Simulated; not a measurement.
## CsPbF$_{3}$: how the free axis answers a strain

CsPbF$_{3}$, Pm-3m, a = 4.905 Å. The structure is a COD entry; whether it is the stable form wasn't checked. The program: PBE, PAW, 420 eV, Γ-centred 6×6×6 mesh on 5 atoms, Gaussian smearing 0.02 eV; no spin polarisation. Series: uniaxial strain along a, with b, c and atoms relaxed; x is the strain in per cent. y is the change of c in per cent of 4.905 Å.

| x (%) | y (%) |
| --- | --- |
| -3.0 | 0.63 |
| -2.0 | 0.42 |
| -1.0 | 0.21 |
| 0.0 | 0.00 |
| 1.0 | ? |
| 2.0 | -0.37 |
| 3.0 | -0.53 |

Fit y = c1 x + c2 x² to the other rows, say what c1 measures, and predict the missing y.

Least squares on the rows shown. y = −0.1950 x + 0.005718 x². So −c1 = 0.195 is Poisson's ratio for this pair of axes. At x = 1.0 the fit asked for gives -0.19 %. The run gave -0.17 %, so the fit is 0.02 % too low, a small miss on the scale of the series.

Spin–orbit coupling is left out, which can shift energies with elements as heavy as these.

Symmetry holds off the tilts and polar distortions that many cubic perovskites undergo.

Run times: 14 of the runs behind this (inputs of 5 atoms) took 3.7 to 44 s of wall time each (median 16 s), on one thread of Intel Xeon Platinum 8488C (Sapphire Rapids). The hosts were shared, and the program was a development build.
